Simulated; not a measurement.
One structure, 4 elements: HgO, HgS, HgSe, HgTe

Plane-wave DFT with scalar-relativistic PAW potentials, cutoff 420 eV, Γ-centred meshes chosen by cell and gap, Gaussian smearing with energies taken to zero width. Every cell was relaxed (cell and atoms) in a run of its own, within the symmetry of its start. Functional: PBEsol.

All members share space group F-43m and the same sites; only the element on one set of sites changes (O, S, Se, Te). Members needn't be the stable form of their composition. Energies over the elements, where given, are against the elements' standard states in the same functional (H₂, N₂, O₂ and halogens uncorrected, Hg as a solid). The first member:

Space group F-43m (No. 216). a = 5.196 Å, b = 5.196 Å, c = 5.196 Å, α = 90.00°, β = 90.00°, γ = 90.00°
| atom | site | symmetry | x | y | z |
| --- | --- | --- | --- | --- | --- |
| Hg | 4a | -43m | 0.0000 | 0.0000 | 0.0000 |
| O | 4d | -43m | 0.2500 | 0.2500 | 0.7500 |

| compound | V (Å³/atom) | a (Å) | energy over elements (eV/atom) |
| --- | --- | --- | --- |
| HgO | 17.54 | 5.196 | -0.212 |
| HgSe | 28.85 | 6.134 | -0.206 |
| HgTe | 34.51 | 6.511 | -0.145 |

**Question.** Predict the member with S.

**Answer.** V (Å³/atom) 25.36, a (Å) 5.876, energy over elements (eV/atom) -0.187. Interpolating linearly in period between O and Se would give 23.20 Å³/atom (8.5 % too small), with -0.209 eV/atom over the elements. Over the whole series the volume grows at each step down the group; none has a gap on the mesh: filled and empty bands just touch, as in a zero-gap semiconductor; binding against the elements is strongest for O.

Spin-orbit coupling is left out, which matters for the bands of heavy elements.

Cost: 9 timed runs behind this took 3.1 to 61 s of wall time each (median 6.6 s), on 1 to 8 threads of various AMD EPYC, Arm Neoverse and Intel Xeon processors (where recorded). Launch command of the longest: `dft run input.yaml --threads 1 --pin off --max-ram 2560MiB --backend cpu --events-out ev --progress --plain --runs-dir out`. Some hosts were shared, and the program was a development build.
